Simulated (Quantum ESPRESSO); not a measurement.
# ZrS2 (P-3m1) in Quantum ESPRESSO: settings compared

The runs below take ZrS2 through phonons, phonon dispersion, Wannier functions, with LDA, PBEsol.

Program: Quantum ESPRESSO 7.5. These are calculated values, not measurements. Logs are shortened: lines on timing, memory, paths and dates and some standing lists are left out, and cuts for length are marked.

**Measured values to compare with.**

From “Stress-Tuned Optical Transitions in Layered 1T-MX2 (M= Hf, Zr, Sn; X= S, Se) Crystals”, 2022, arxiv:2210.12074, for a bulk crystal of ZrS2: band gap 1.68 eV (indirect).

The results are compared with them further down.

## (1) The crystal as given

The structure is trigonal, space group P-3m1 (No. 164). The conventional cell has a = 3.691 Å, b = 3.691 Å, c = 6.041 Å, α = 90.00°, β = 90.00°, γ = 120.00°. Zr (site symmetry -3m) has 6 S at 2.57 Å as nearest neighbours. Around S (site symmetry 3m) lie 3 Zr at 2.57 Å.

The cell is a database's computed one.

## (2) Phonons, LDA

The input, pw.in:

```
&CONTROL
  calculation = 'scf'
  prefix = 'pwscf'
  outdir = './tmp'
  pseudo_dir = './pseudo'
  tprnfor = .true.
  tstress = .true.
  disk_io = 'low'
/
&SYSTEM
  ibrav = 0
  nat = 3
  ntyp = 2
  ecutwfc = 36
  ecutrho = 216
  nbnd = 19
  occupations = 'smearing'
  smearing = 'fd'
  degauss = 0.00367493
/
&ELECTRONS
  conv_thr = 6d-10
  electron_maxstep = 120
  mixing_beta = 0.5
/
ATOMIC_SPECIES
Zr    91.2240 Zr.LDA_PW-JTH.UPF
S     32.0600 S.LDA_PW-JTH.UPF
CELL_PARAMETERS angstrom
   3.6913825498    0.0000000000    0.0000000000
  -1.8456912749    3.1968310632    0.0000000000
   0.0000000000    0.0000000000    6.0410770100
ATOMIC_POSITIONS crystal
Zr     0.0000000000    0.0000000000    0.0000000000
S      0.3333333333    0.6666666667    0.2379099700
S      0.6666666667    0.3333333333    0.7620900300
K_POINTS automatic
6 6 4 0 0 1
```

The input, relax.in:

```
&CONTROL
  calculation = 'vc-relax'
  prefix = 'pwscf'
  outdir = './tmp'
  pseudo_dir = './pseudo'
  tprnfor = .true.
  tstress = .true.
  disk_io = 'low'
  nstep = 40
  forc_conv_thr = 0.0001
  etot_conv_thr = 1d-06
/
&SYSTEM
  ibrav = 0
  nat = 3
  ntyp = 2
  ecutwfc = 36
  ecutrho = 216
  nbnd = 19
  occupations = 'smearing'
  smearing = 'fd'
  degauss = 0.00367493
/
&ELECTRONS
  conv_thr = 6d-10
  electron_maxstep = 120
  mixing_beta = 0.5
/
&IONS
  ion_dynamics = 'bfgs'
/
&CELL
  cell_dynamics = 'bfgs'
  press = 0
  press_conv_thr = 0.2
/
ATOMIC_SPECIES
Zr    91.2240 Zr.LDA_PW-JTH.UPF
S     32.0600 S.LDA_PW-JTH.UPF
CELL_PARAMETERS angstrom
   3.6913825498    0.0000000000    0.0000000000
  -1.8456912749    3.1968310632    0.0000000000
   0.0000000000    0.0000000000    6.0410770100
ATOMIC_POSITIONS crystal
Zr     0.0000000000    0.0000000000    0.0000000000
S      0.3333333333    0.6666666667    0.2379099700
S      0.6666666667    0.3333333333    0.7620900300
K_POINTS automatic
6 6 4 0 0 1
```

The input, scf2.in:

```
&CONTROL
  calculation = 'scf'
  prefix = 'pwscf'
  outdir = './tmp'
  pseudo_dir = './pseudo'
  tprnfor = .true.
  tstress = .true.
  disk_io = 'low'
/
&SYSTEM
  ibrav = 0
  nat = 3
  ntyp = 2
  ecutwfc = 36
  ecutrho = 216
  nbnd = 19
  occupations = 'fixed'
/
&ELECTRONS
  conv_thr = 1d-13
  electron_maxstep = 120
  mixing_beta = 0.5
  startingpot = 'file'
  startingwfc = 'file'
/
ATOMIC_SPECIES
Zr    91.2240 Zr.LDA_PW-JTH.UPF
S     32.0600 S.LDA_PW-JTH.UPF
CELL_PARAMETERS angstrom
   3.5987292306    0.0000000000    0.0000000000
  -1.7993646153    3.1165909350    0.0000000000
   0.0000000000    0.0000000000    5.6366684985
ATOMIC_POSITIONS crystal
Zr     0.0000000000    0.0000000000    0.0000000000
S      0.3333333333    0.6666666667    0.2569279755
S      0.6666666667    0.3333333333    0.7430720245
K_POINTS automatic
6 6 4 0 0 1
```

The input, ph.in:

```
phonons of ZrS2
&INPUTPH
  prefix = 'pwscf'
  outdir = './tmp'
  tr2_ph = 1d-16
  fildyn = 'dyn'
  niter_ph = 60
  alpha_mix(1) = 0.7
  epsil = .true.
/
0.0000000000 0.0000000000 0.0000000000
```

The input, dynmat.in:

```
&INPUT
  fildyn = 'dyn'
  asr = 'crystal'
  lperm = .true.
  filout = 'dynmat.disp'
  fileig = 'dynmat.eig'
/
```

The input, dynmat_lo.in:

```
&INPUT
  fildyn = 'dyn'
  asr = 'crystal'
  filout = 'dynmat_lo.disp'
  fileig = 'dynmat_lo.eig'
  q(1) = 0
  q(2) = 0
  q(3) = 1
/
```

Potentials or basis: JTH 2.0 LDA.

Run with:

```bash
$ OMP_NUM_THREADS=1 pw.x -in pw.in > pw.out
$ OMP_NUM_THREADS=1 pw.x -in relax.in > relax.out
$ OMP_NUM_THREADS=1 pw.x -in scf2.in > scf2.out
$ OMP_NUM_THREADS=1 ph.x -in ph.in > ph.out
$ OMP_NUM_THREADS=1 dynmat.x -in dynmat.in > dynmat.out
$ OMP_NUM_THREADS=1 dynmat.x -in dynmat_lo.in > dynmat_lo.out
```

pw.out:

```text
This program is part of the open-source Quantum ESPRESSO suite
     for quantum simulation of materials; please cite
         "P. Giannozzi et al., J. Phys.:Condens. Matter 21 395502 (2009);
         "P. Giannozzi et al., J. Phys.:Condens. Matter 29 465901 (2017);
         "P. Giannozzi et al., J. Chem. Phys. 152 154105 (2020);
     in publications or presentations arising from this work. More details at

     file Zr.LDA_PW-JTH.UPF: wavefunction(s)  5S 5P 4D 0D renormalized
     file S.LDA_PW-JTH.UPF: wavefunction(s)  3S 0S 3P 0P renormalized
     Message from routine setup:
     using ibrav=0 with symmetry is DISCOURAGED, use correct ibrav instead

     G-vector sticks info
     --------------------
     sticks:   dense  smooth     PW     G-vecs:    dense   smooth      PW
     Sum         733     499    151                25817    14041    2347

     Using Slab Decomposition

     bravais-lattice index     =            0
     lattice parameter (alat)  =       6.9757  a.u.
     unit-cell volume          =     481.0827 (a.u.)^3
     number of atoms/cell      =            3
     number of atomic types    =            2
     number of electrons       =        24.00
     number of Kohn-Sham states=           19
     kinetic-energy cutoff     =      36.0000  Ry
     charge density cutoff     =     216.0000  Ry
     scf convergence threshold =      6.0E-10
     mixing beta               =       0.5000
     number of iterations used =            8  plain     mixing
     Exchange-correlation= SLA PW NOGX NOGC
                           (   1   4   0   0   0   0   0)

     celldm(1)=   6.975702  celldm(2)=   0.000000  celldm(3)=   0.000000
     celldm(4)=   0.000000  celldm(5)=   0.000000  celldm(6)=   0.000000

     crystal axes: (cart. coord. in units of alat)
               a(1) = (   1.000000   0.000000   0.000000 )
               a(2) = (  -0.500000   0.866025   0.000000 )
               a(3) = (   0.000000   0.000000   1.636535 )

     reciprocal axes: (cart. coord. in units 2 pi/alat)
               b(1) = (  1.000000  0.577350 -0.000000 )
               b(2) = (  0.000000  1.154701  0.000000 )
               b(3) = (  0.000000 -0.000000  0.611047 )

     PseudoPot. # 1 for Zr read from file:
     Zr.LDA_PW-JTH.UPF
     Pseudo is Projector augmented-wave + core cor, Zval = 12.0
     Generated using ATOMPAW code
     Shape of augmentation charge: BESSEL
     Using radial grid of 1072 points,  6 beta functions with:
                l(1) =   0
                l(2) =   0
                l(3) =   1
                l(4) =   1
                l(5) =   2
                l(6) =   2
     Q(r) pseudized with 0 coefficients

     PseudoPot. # 2 for S  read from file:
     S.LDA_PW-JTH.UPF
     Pseudo is Projector augmented-wave + core cor, Zval =  6.0
     Generated using ATOMPAW code
     Shape of augmentation charge: SINC**2
     Using radial grid of  999 points,  4 beta functions with:
                l(1) =   0
                l(2) =   0
                l(3) =   1
                l(4) =   1
     Q(r) pseudized with 0 coefficients

     atomic species   valence    mass     pseudopotential
     Zr               12.00    91.22400     Zr( 1.00)
     S                 6.00    32.06000     S ( 1.00)

     12 Sym. Ops., with inversion, found

   Cartesian axes

     site n.     atom                  positions (alat units)
         1        Zr     tau(   1) = (   0.0000000   0.0000000   0.0000000  )
         2        S      tau(   2) = (  -0.0000000   0.5773503   0.3893480  )
         3        S      tau(   3) = (   0.5000000   0.2886751   1.2471871  )

     number of k points=    20  Fermi-Dirac smearing, width (Ry)=  0.0037
                       cart. coord. in units 2pi/alat
        k(    1) = (   0.0000000   0.0000000   0.0763809), wk =   0.0277778
        k(    2) = (   0.0000000   0.0000000   0.2291427), wk =   0.0277778
        k(    3) = (   0.0000000   0.1924501   0.0763809), wk =   0.0833333
        k(    4) = (   0.0000000   0.1924501   0.2291427), wk =   0.0833333
        k(    5) = (   0.0000000   0.3849002   0.0763809), wk =   0.0833333
        k(    6) = (   0.0000000   0.3849002   0.2291427), wk =   0.0833333
[... 12 lines left out ...]
        k(   19) = (  -0.1666667   0.4811252  -0.0763809), wk =   0.1666667
        k(   20) = (  -0.1666667   0.4811252  -0.2291427), wk =   0.1666667

     Dense  grid:    25817 G-vectors     FFT dimensions: (  36,  36,  54)

     Smooth grid:    14041 G-vectors     FFT dimensions: (  27,  27,  45)

     Check: negative core charge=   -0.000012

     Initial potential from superposition of free atoms

     starting charge      23.9966, renormalised to      24.0000

     negative rho (up, down):  9.291E-02 0.000E+00
     Starting wfcs are   34 randomized atomic wfcs

     Self-consistent Calculation

     iteration #  1     ecut=    36.00 Ry     beta= 0.50
     Davidson diagonalization with overlap
     ethr =  1.00E-02,  avg # of iterations =  4.1

     negative rho (up, down):  1.027E-01 0.000E+00

     total energy              =    -427.06548961 Ry
     estimated scf accuracy    <       0.52659568 Ry

     iteration #  2     ecut=    36.00 Ry     beta= 0.50
     Davidson diagonalization with overlap
     ethr =  2.19E-03,  avg # of iterations =  2.0

     negative rho (up, down):  1.014E-01 0.000E+00

     total energy              =    -427.13065407 Ry
     estimated scf accuracy    <       0.56400390 Ry
[... 7 lines left out ...]
     total energy              =    -427.24946523 Ry
     estimated scf accuracy    <       0.03012405 Ry

     iteration #  4     ecut=    36.00 Ry     beta= 0.50
     Davidson diagonalization with overlap
     ethr =  1.26E-04,  avg # of iterations =  2.4

     negative rho (up, down):  1.040E-01 0.000E+00

     total energy              =    -427.25341080 Ry
     estimated scf accuracy    <       0.00153349 Ry

     iteration #  5     ecut=    36.00 Ry     beta= 0.50
     Davidson diagonalization with overlap
     c_bands:  1 eigenvalues not converged
     ethr =  6.39E-06,  avg # of iterations =  6.8

     negative rho (up, down):  1.041E-01 0.000E+00

     total energy              =    -427.25364043 Ry
     estimated scf accuracy    <       0.00012092 Ry

     iteration #  6     ecut=    36.00 Ry     beta= 0.50
     Davidson diagonalization with overlap
     ethr =  5.04E-07,  avg # of iterations =  2.0

     negative rho (up, down):  1.040E-01 0.000E+00

     total energy              =    -427.25365867 Ry
     estimated scf accuracy    <       0.00000206 Ry

     iteration #  7     ecut=    36.00 Ry     beta= 0.50
     Davidson diagonalization with overlap
     ethr =  8.59E-09,  avg # of iterations =  3.9
[... 24 lines left out ...]
     iteration # 10     ecut=    36.00 Ry     beta= 0.50
     Davidson diagonalization with overlap
     ethr =  1.38E-10,  avg # of iterations =  1.0

     negative rho (up, down):  1.040E-01 0.000E+00

     total energy              =    -427.25365980 Ry
     estimated scf accuracy    <          1.9E-09 Ry

     iteration # 11     ecut=    36.00 Ry     beta= 0.50
     Davidson diagonalization with overlap
     ethr =  8.09E-12,  avg # of iterations =  2.0

     negative rho (up, down):  1.040E-01 0.000E+00

     End of self-consistent calculation

          k = 0.0000 0.0000 0.0764 (  1762 PWs)   bands (ev):

   -42.6315 -20.7408 -20.5967 -20.5967  -6.2893  -4.9278   2.0554   3.4610
     3.4610   5.9530   6.1447   6.1447   7.7145   7.7145   8.6214  11.2453
    11.2453  11.8307  12.0225

          k = 0.0000 0.0000 0.2291 (  1774 PWs)   bands (ev):

   -42.6315 -20.7411 -20.5967 -20.5967  -6.1539  -5.1375   2.6831   3.4806
     3.4806   4.8573   6.0736   6.0736   7.6954   7.6954   8.8353  11.4569
    11.4569  12.2598  13.0719

          k = 0.0000 0.1925 0.0764 (  1761 PWs)   bands (ev):

   -42.6270 -20.7272 -20.6607 -20.6104  -6.0234  -4.9797   2.3498   3.2660
     3.6029   4.6530   5.5945   6.1374   7.7543   8.4342   8.9672  10.6852
    11.0644  12.9079  13.5601
[... 7 lines left out ...]
          k = 0.0000 0.3849 0.0764 (  1746 PWs)   bands (ev):

   -42.6181 -20.7868 -20.6989 -20.6378  -5.5099  -5.0023   2.4521   3.1118
     3.6528   3.7686   5.1520   5.5476   7.4214   9.1261   9.5553  11.1631
    11.4176  13.4080  13.7863

          k = 0.0000 0.3849 0.2291 (  1750 PWs)   bands (ev):

   -42.6181 -20.7868 -20.6991 -20.6378  -5.4740  -5.0391   2.3136   2.9353
     3.7230   4.0743   5.2226   5.6665   7.3250   9.1663   9.5943  10.9612
    11.2514  12.9011  13.4686

          k = 0.0000-0.5774 0.0764 (  1758 PWs)   bands (ev):

   -42.6136 -20.8480 -20.6851 -20.6515  -5.3452  -4.8854   1.8909   3.4875
     3.7651   3.9319   4.6915   5.0988   7.3051   9.3789   9.6378  11.8303
    12.0694  12.6587  13.8678

          k = 0.0000-0.5774 0.2291 (  1742 PWs)   bands (ev):

   -42.6136 -20.8479 -20.6852 -20.6515  -5.3912  -4.8252   1.8179   3.1712
     3.6840   4.0013   5.2404   5.3165   7.1833   9.3739   9.6376  11.5444
    11.9249  12.5383  13.2625

          k = 0.1667 0.2887 0.0764 (  1747 PWs)   bands (ev):

   -42.6203 -20.7429 -20.7070 -20.6431  -5.5899  -5.0629   2.8348   3.1915
     3.3677   4.0520   4.6302   5.7418   8.0719   8.5734   9.4928  10.6292
    11.4818  14.2415  14.8537

          k = 0.1667 0.2887 0.2291 (  1754 PWs)   bands (ev):

   -42.6203 -20.7429 -20.7072 -20.6431  -5.4827  -5.1826   2.6489   3.0702
     3.6940   4.2856   4.5999   5.6157   8.1775   8.3790   9.6044  10.7735
    10.9684  14.3911  14.6332

          k = 0.1667 0.4811 0.0764 (  1754 PWs)   bands (ev):
[... 11 lines left out ...]
          k = 0.3333 0.5774 0.0764 (  1749 PWs)   bands (ev):

   -42.6114 -20.7693 -20.7693 -20.6789  -5.0461  -5.0461   2.8959   2.9078
     2.9078   4.2773   4.2773   4.7491   8.3294   9.2904   9.2904  11.2287
    11.2287  13.8893  15.6540

          k = 0.3333 0.5774 0.2291 (  1752 PWs)   bands (ev):

   -42.6114 -20.7693 -20.7693 -20.6790  -5.0477  -5.0477   2.8154   2.8154
     3.0980   4.4292   4.4491   4.4491   8.4019   9.1004   9.1004  11.6128
    11.6128  14.1458  14.8324

          k = 0.0000 0.1925-0.0764 (  1761 PWs)   bands (ev):

   -42.6270 -20.7272 -20.6607 -20.6104  -6.0163  -4.9914   2.4154   3.1971
     3.6373   4.7472   5.5047   6.0266   7.7635   8.4376   8.8798  10.7143
    11.2908  12.8849  13.5583

          k = 0.0000 0.1925-0.2291 (  1770 PWs)   bands (ev):

   -42.6270 -20.7275 -20.6607 -20.6104  -5.8858  -5.1680   2.8052   3.1443
     3.6475   4.7227   5.4688   5.4780   7.7190   8.4408   9.1936  10.5700
    11.3870  13.5948  13.8256

          k = 0.0000 0.3849-0.0764 (  1746 PWs)   bands (ev):

   -42.6181 -20.7868 -20.6989 -20.6378  -5.4397  -5.0895   2.6120   3.2694
     3.5666   3.8202   5.0545   5.1236   7.4765   9.1391   9.3810  11.6099
    11.7267  13.1356  14.6346

          k = 0.0000 0.3849-0.2291 (  1750 PWs)   bands (ev):

   -42.6181 -20.7868 -20.6991 -20.6378  -5.3816  -5.1484   2.4439   3.0218
     3.7695   4.1136   5.1296   5.1943   7.3977   9.1775   9.3961  11.4341
    11.4703  12.8466  14.1633

          k =-0.1667 0.4811-0.0764 (  1754 PWs)   bands (ev):

   -42.6136 -20.8151 -20.6888 -20.6820  -5.2092  -5.0337   2.3462   3.1450
     3.8091   4.0039   4.2712   4.8893   8.0644   9.0664   9.5050  11.0383
    12.1227  13.5388  14.6629

          k =-0.1667 0.4811-0.2291 (  1753 PWs)   bands (ev):

   -42.6136 -20.8151 -20.6889 -20.6820  -5.2456  -4.9922   2.2742   2.9418
     3.8198   4.1791   4.3999   5.0601   7.9507   8.9854   9.5041  11.0849
    12.2429  13.1094  14.2437

     the Fermi energy is     6.6746 ev

!    total energy              =    -427.25365980 Ry
     total all-electron energy =      -427.253660 Ry
     estimated scf accuracy    <          2.9E-11 Ry
     smearing contrib. (-TS)   =      -0.00000032 Ry
     internal energy E=F+TS    =    -427.25365948 Ry

     The total energy is F=E-TS. E is the sum of the following terms:
     one-electron contribution =     -51.84549858 Ry
     hartree contribution      =      36.75495462 Ry
     xc contribution           =     -25.98247016 Ry
     ewald contribution        =     -93.21710174 Ry
     one-center paw contrib.   =    -292.96354362 Ry

     convergence has been achieved in  11 iterations

     negative rho (up, down):  1.040E-01 0.000E+00

     Forces acting on atoms (cartesian axes, Ry/au):

     atom    1 type  1   force =     0.00000000    0.00000000    0.00000000
     atom    2 type  2   force =     0.00000000   -0.00000000   -0.01199036
     atom    3 type  2   force =    -0.00000000   -0.00000000    0.01199036

     Total force =     0.016957     Total SCF correction =     0.000003

     Computing stress (Cartesian axis) and pressure

     negative rho (up, down):  1.040E-01 0.000E+00
          total   stress  (Ry/bohr**3)                   (kbar)     P=      -45.95
  -0.00034823  -0.00000000   0.00000000          -51.23       -0.00        0.00
  -0.00000000  -0.00034823   0.00000000           -0.00      -51.23        0.00
   0.00000000   0.00000000  -0.00024059            0.00        0.00      -35.39

=------------------------------------------------------------------------------=
   JOB DONE.
=------------------------------------------------------------------------------=
```

Run time: 6.5 min. Hardware: 1 thread of Arm Neoverse V2, shared host; peak memory 0.14 GiB.

Results:

```
Free energy                                             : -5813.1634 eV
Relaxed volume                                          : 21.07 Å³/atom
Relaxed cell                                            : a = 3.599 Å, b = 3.599 Å, c = 5.637 Å, α = 90.00°, β = 90.00°, γ = 120.00°
Space group after relaxing (to 0.05 Å)                  : P-3m1 (No. 164)
Pressure after relaxing                                 : 0.0 GPa
Largest force after relaxing                            : 0.003 eV/Å
Electronic dielectric tensor (diagonal)                 : 16.35, 16.35, 7.43
Born charges (mean of the diagonal)                     : Zr +6.05; S -3.18 e
Highest phonon frequency at Γ, LO-TO splitting left out : 326 cm⁻¹
Static dielectric tensor (diagonal)                     : 73.44, 73.44, 8.41
```

Forces on the atoms (eV/Å):
```
Zr   0.000  0.000  0.000
S    0.000  0.000  0.003
S    0.000  0.000 -0.003
```

The path:
```tsv
step	energy change (eV)	largest force (eV/Å)	pressure (GPa)	volume (Å³)
1	0.0000	0.3083	-4.59	71.29
2	-0.0385	0.0186	-2.23	69.63
3	-0.0509	0.2720	-0.11	68.11
4	-0.0540	0.2607	0.05	67.79
5	-0.0579	0.2189	0.05	67.47
6	-0.0623	0.1540	0.01	67.01
7	-0.0665	0.0635	-0.07	66.32
8	-0.0697	0.0206	-0.14	65.53
9	-0.0732	0.0768	-0.17	64.73
10	-0.0781	0.1145	-0.14	63.77
11	-0.0834	0.1198	0.00	62.68
12	-0.0857	0.0684	-0.09	62.95
13	-0.0863	0.0057	-0.04	63.25
14	-0.0863	0.0004	0.00	63.22
```

Final structure:
```
CELL_PARAMETERS angstrom
3.59873 0.00000 0.00000
-1.79936 3.11659 0.00000
0.00000 0.00000 5.63667
ATOMIC_POSITIONS crystal
Zr 0.00000 0.00000 0.00000
S 0.33333 0.66667 0.25693
S 0.66667 0.33333 0.74307
```

Phonon frequencies in cm⁻¹ (negative: imaginary):
```csv
q point,frequencies
"(0.000, 0.000, 0.000)",1 1 2 154 154 256 256 321 326
```

Electronic dielectric tensor:
```
16.35  0.00  0.00
 0.00 16.35  0.00
 0.00  0.00  7.43
```

Born effective charge tensors (e):
atom 1, Zr
```
7.96 0.00 0.00
0.00 7.96 0.00
0.00 0.00 2.25
```
atom 2, S
```
-4.21  0.00  0.00
 0.00 -4.21  0.00
 0.00  0.00 -1.12
```
atom 3, S
```
-4.21  0.00  0.00
 0.00 -4.21  0.00
 0.00  0.00 -1.12
```

Optical modes at Γ, degenerate ones joined, polar ones without the macroscopic field:
| cm⁻¹ | components | symmetry | active in | IR intensity, summed ((D/Å)²/amu) |
| --- | --- | --- | --- | --- |
| 154 | 2 | Eu | IR | 80.65 |
| 256 | 2 | Eg | Raman | 0.00 |
| 321 | 1 | A1g | Raman | 0.00 |
| 326 | 1 | A2u | IR | 3.09 |

Zone-centre frequencies without and with the macroscopic field along z (cm⁻¹):
```csv
,optical modes in rising order
without,154 154 256 256 321 326
with the field,154 154 256 256 321 347
```

Static dielectric tensor, electrons and zone-centre modes:
```
73.44  0.00  0.00
 0.00 73.44  0.00
 0.00  0.00  8.41
```

Caveat: the mesh is thin for the dielectric tensor, Born charges and intensities, which usually come out too large; the cutoff is low for these files, which shifts pressure and relaxed volume; the layers were relaxed without a dispersion term, so their spacing and the soft interlayer modes are unreliable; the shifted mesh misses Γ, where the gap is smaller or closed, so treating the crystal as an insulator may be wrong and the dielectric response too small; the Born charges break their sum rule by 0.31 e, a sign of too thin a mesh.

[end of part 1 of 3]
